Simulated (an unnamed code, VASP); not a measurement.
## Hf in VASP and in the unnamed code

Contents of INCAR:

```
SYSTEM = Hf
  PREC = Accurate
  ENCUT = 600
  EDIFF = 1E-7
  ISMEAR = 0
  SIGMA = 0.1
  LREAL = .FALSE.
  LASPH = .TRUE.
  NELM = 60
  ALGO = Normal
  ISIF = 3
  LWAVE = .FALSE.
  LCHARG = .FALSE.
  GGA = PE
  IBRION = 2
  NSW = 80
  EDIFFG = -0.01
```

The input KPOINTS:

```
regular mesh
0
G
  16 16 16
  0 0 0
```

The input POSCAR:

```
Hf
1.0
    0.0000000000      2.2634678841      2.2634678841
    2.2634678841      0.0000000000      2.2634678841
    2.2634678841      2.2634678841      0.0000000000
Hf
1
Direct
    0.0000000000      0.0000000000      0.0000000000
```

Input for the unnamed code:

```yaml
crystal:
  lattice:
    - [0.0, 2.2634678841, 2.2634678841]
    - [2.2634678841, 0.0, 2.2634678841]
    - [2.2634678841, 2.2634678841, 0.0]
  atoms:
    - { symbol: Hf, position: [0.0, 0.0, 0.0] }
basis:
  ecutwfc: 420
kpoints:
  mp_grid: { grid: [16, 16, 16] }
hamiltonian:
  xc: pbe
scf:
  occupations: { method: gaussian, width: 0.1 }
output:
  forces: true
  stress: true
  eigenvalues: true
relax:
  adjacent_minimum: "off"
  f_tol: 0.01
  max_steps: 60
  cell: { stress_tol: 0.1 }
```

Alike in both runs: task relaxation of cell and atoms; functional PBE; k mesh 16 × 16 × 16; occupations gaussian, width 0.1 eV; no spin polarisation.

|  | VASP | unnamed code |
| --- | --- | --- |
| version | VASP 6.6.1 | unnamed code |
| potentials or method | VASP PAW PBE potentials, release 64 (Hf_pv) | scalar-relativistic, plane waves, PAW |
| plane-wave cutoff (eV) | 600 | 420 |
| valence electrons in the cell | 10 | 26 |

The unnamed code gave:

| Item | Value |
| --- | --- |
| gap on the k mesh at the Fermi level, each at its own relaxed structure (eV) | none |
| relaxed volume (Å³/atom) | 22.58 |
| relaxed cell length with the largest relative difference (Å) | 3.172 |
| energy change over the relaxation (meV/atom) | -5 |

Problem. Estimate VASP's values.

Solution. gap on the k mesh at the Fermi level, each at its own relaxed structure (eV): none; relaxed volume (Å³/atom): 22.46; relaxed cell length with the largest relative difference (Å): 3.167; energy change over the relaxation (meV/atom): -7.

A gap of «none» marks a metal or a gap that the smearing closes. The two sets of potentials don't hold the same shells in valence.

Spin-orbit coupling is left out, which matters for the levels of Hf.

Run times:

|  | VASP | unnamed code |
| --- | --- | --- |
| wall time | not given | 7 s |
| run on | 1 core | 1 thread |
| processor | Intel Xeon Platinum 8559C (Emerald Rapids) | Intel Xeon 6975P-C (Granite Rapids) |
| launch command | `mpirun -np 1 vasp_std > vasp.out` | `dft run input.yaml --threads 1 --pin off --max-ram 2560MiB --backend cpu --events-out ev --progress --plain --runs-dir out` |

Each run was timed once on a shared host, so it is rough. The unnamed code's time covers its whole relaxation, of 4 steps. The unnamed code was a development build. These times show the scale of the cost.
